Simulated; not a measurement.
## Zr₂Cu, one cell by several methods

```xyz
3
Lattice="-1.5994 1.5994 5.5541 1.5994 -1.5994 5.5541 1.5994 1.5994 -5.5541" Properties=species:S:1:pos:R:3 pbc="T T T"
Zr    0.0000    0.0000    3.7768
Zr    0.0000    0.0000    7.3314
Cu    0.0000    0.0000    0.0000
```

Atoms are numbered in the order listed.

Conventional cell: a = 3.199 Å, b = 3.199 Å, c = 11.108 Å, α = 90.00°, β = 90.00°, γ = 90.00°. Zr (atom 1) is surrounded by 4 Cu at 2.88 Å and 8 Zr at 3.02 to 3.20 Å. Around Cu (atom 3) lie 8 Zr at 2.88 Å and 4 Cu at 3.20 Å.

The geometry is COD entry 1524981, unchecked; take it as a test cell. The listed cell was then made from it by scaling, straining or moving an atom.

Spin polarisation is left out, and whether a magnetic state lies lower isn't shown here.

Levels of theory: DFT, LDA, PAW with the program's default frozen-core files, scalar-relativistic; DFT, LDA, all-electron PAW with datasets made for the crystal, scalar-relativistic; DFT, LDA, all-electron LAPW, scalar-relativistic.

For PAW: a Γ-centred 14×14×14 k mesh, Fermi–Dirac smearing of 0.05 eV, cutoff 420 eV, no spin polarisation; the PAW files were made with PBE, and the program remakes their frozen cores for this functional. The crystal-made all-electron datasets (AE datasets) take a cutoff of 240 eV at this cell. LAPW targets a basis error of 1 meV/atom. The runs share mesh, smearing and spin set-up. Plane-wave (PAW) pressures include the program's estimate of the Pulay term.

Stress and pressure are positive in compression.

The change that made this cell: volume scaled by 0.98.

| quantity | PAW | AE datasets | LAPW |
| --- | --- | --- | --- |
| pressure (GPa) | -3.94 | -3.92 | -3.92 |
| stress xx (GPa) | -4.02 | -4.00 | -4.00 |
| stress zz (GPa) | -3.77 | -3.76 | -3.76 |
| force on Zr1, z (eV/Å) | 1.107 | 1.110 | 1.110 |

PAW's pressure differs from the LAPW value by about 0.01 GPa or less.

Run times: 3 timed runs behind this (inputs of 3 atoms) needed 21 to 74 s of wall time each, on one thread of AMD EPYC 9R45 (Zen 5) or Arm Neoverse V1. Launch command: `dft run input.yaml --threads 1 --pin off --max-ram 4096MiB --backend cpu --events-out ev --progress --plain --runs-dir out`. The hosts were shared with other jobs. The program was a development build.
